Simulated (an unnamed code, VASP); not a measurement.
## Nb2N: VASP beside the unnamed code

```xyz
3
Lattice="3.1783 0.0000 0.0000 -1.5892 2.7525 0.0000 0.0000 0.0000 4.8889" Properties=species:S:1:pos:R:3 pbc="T T T"
Nb    0.0000    1.8350    3.6548
Nb    1.5892    0.9175    1.2340
N     0.0000    0.0000    2.4444
```

Change from the starting cell: volume scaled by 1.02.

Alike in both runs: task single point; functional PBE; k mesh 10 × 10 × 6; occupations fermi-dirac, width 0.05 eV; no spin polarisation.

|  | VASP | unnamed code |
| --- | --- | --- |
| version | VASP 6.6.1 | unnamed code |
| potentials or method | VASP PAW PBE potentials, release 64 (Nb_sv, N) | unnamed-code PAW |
| plane-wave cutoff (eV) | 520 | 420 |
| valence electrons in the cell | 31 | 31 |

The unnamed code gave:

| Quantity | Value |
| --- | --- |
| gap on the k mesh at the Fermi level (eV) | none |
| pressure (GPa) | -7.9 |
| largest component of the traceless stress (GPa) | 0.48 |
| rms of the force components (eV/Å) | 0.175 |

**Question.** What did VASP give for the same quantities?

**Answer.** gap on the k mesh at the Fermi level (eV): none; pressure (GPa): -8.3; largest component of the traceless stress (GPa): 0.50; rms of the force components (eV/Å): 0.178.

Atom by atom the forces differ by 0.002 eV/Å (rms over components). A gap of «none» marks a metal or a gap that the smearing closes.

How long it took:

|  | VASP | unnamed code |
| --- | --- | --- |
| wall time | not given | 1.4 s |
| run on | 1 core | 2 threads |
| processor | Intel Xeon 6975P-C (Granite Rapids) | Intel Xeon at 2.7 GHz |
| launch command | `mpirun -np 1 vasp_std > vasp.out` | `dft run input.yaml --threads 2 --pin off --max-ram 5120MiB --backend cpu --events-out ev --progress --plain --runs-dir out` |

Each run was timed once on a shared host, so it is rough. A run may also have computed things that aren't shown. The unnamed code was a development build. These times show the scale of the cost.
